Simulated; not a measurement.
Runs of the program on YSb. The structure is cubic, space group Fm-3m (No. 225). The conventional cell has a = 6.190 Å, b = 6.190 Å, c = 6.190 Å, α = 90.00°, β = 90.00°, γ = 90.00°. Around Sb (site symmetry m-3m) lie 6 Y at 3.10 Å. Y (site symmetry m-3m) has 6 Sb at 3.10 Å as nearest neighbours.

```csv
task,level,potentials or basis,cell,cutoff (eV),smearing,pressure (GPa),relaxed volume (Å³/atom)
relaxation of cell and atoms,PBEsol,"all-electron LAPW, scalar-relativistic",relaxed,-,fermi-dirac 0.05 eV,0.0,(c)
relaxation of cell and atoms,BLYP,"all-electron LAPW, scalar-relativistic",relaxed,-,fermi-dirac 0.05 eV,0.0,31.39
relaxation of cell and atoms,LDA,"all-electron LAPW, scalar-relativistic",relaxed,-,fermi-dirac 0.05 eV,0.0,(b)
band structure,PBEsol,"all-electron LAPW, non-relativistic",as given,183,fermi-dirac 0.05 eV,-1.2,-
band structure,PBEsol,"all-electron LAPW, scalar-relativistic",as given,182,fermi-dirac 0.05 eV,-2.1,-
relaxation of cell and atoms,PBEsol+D3(BJ),"all-electron LAPW, scalar-relativistic",relaxed,-,fermi-dirac 0.05 eV,0.0,27.52
band structure,BLYP,"all-electron LAPW, scalar-relativistic",as given,182,fermi-dirac 0.05 eV,(a),-
single point,LDA,"all-electron LAPW, scalar-relativistic",as given,182,gaussian 0.01 eV,-3.9,-
```

Alike in all rows: no spin polarisation; k mesh 8 × 8 × 8; basis error allowed 0.001 eV/atom.

Problem. Fill in the values left out.

Solution. (a) 3.5; (b) 27.85; (c) 28.63.

Caveats: relativity is left out, which matters for the heavier elements (some runs).

Not every run made on this cell is shown here.

Wall-clock times with 2 atoms in the input: LDA single point, 7.5 s; BLYP cell relaxation, 8.6 s; BLYP band structure, 8.8 s; PBEsol cell relaxation, 8.9 s; LDA cell relaxation, 9.3 s; PBEsol band structure (2 runs), 14 s each; PBEsol+D3(BJ) cell relaxation, 20 s. They ran on one thread of various AMD EPYC, Arm Neoverse and Intel Xeon processors. This isn't a like-for-like benchmark. The hosts were shared with other jobs. The program was a development build.
